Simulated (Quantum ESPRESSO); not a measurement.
# TaW under changes of volume

One of the cells (16.837 Å³/atom); the others are scaled copies at fixed shape and fractional positions:

```xyz
2
Lattice="1.6141 -2.3070 0.0000 1.6141 2.3070 0.0000 0.0000 0.0000 4.5214" Properties=species:S:1:pos:R:3 pbc="T T T"
W     1.6141    0.0000    2.2607
Ta    0.0000    0.0000    0.0000
```

The cell comes from a database or a generator and needn't be the stable form of this composition.

- Program: Quantum ESPRESSO 7.5
- Functional: r2SCAN
- Potentials or basis: SG15 PBE 1.2
- Cutoff: 1020 eV
- Density cutoff: 4082 eV
- k mesh: 4 × 4 × 2
- Occupations: fermi-dirac, width 0.05 eV
- Spin: no spin polarisation

```tsv
volume (Å³/atom)	energy over the lowest point (meV/atom)	pressure (GPa)
15.827	0.00	2.0
16.163	2.26	-3.9
16.500	16.22	-9.2
16.837	40.65	-13.9
17.174	74.47	-18.1
17.510	116.67	-21.9
17.847	?	?
```

What does the run at 17.847 Å³/atom give?

Energy over the lowest point 166.35 meV/atom; pressure -25.3 GPa.

Worked out: A Birch-Murnaghan fit of order 3 (a polynomial in V^(-2/3)) to the other rows has its minimum at 15.93 Å³/atom with B0 = V·E''(V) = 282 GPa and B' = 4.1 at fixed shape and positions, which overstates the stiffness. It gives 166.57 meV/atom at 17.847 Å³/atom, against the run's 166.35, and -dE/dV = -25.4 GPa, against -25.3.

Energies are extrapolated to zero smearing.

Caveats: all runs use coarse meshes; the potentials were made for another functional, which shifts forces and pressure.

Cost: 7 timed runs behind this (r2SCAN single point; inputs of 2 atoms) took 55 to 59 s of wall time each (median 56 s), on 2 MPI ranks of Arm Neoverse V2. Launch command: `OMP_NUM_THREADS=1 mpirun -n 2 pw.x -nk 2 -in pw.in > pw.out`. The hosts were shared, so the times are rough.
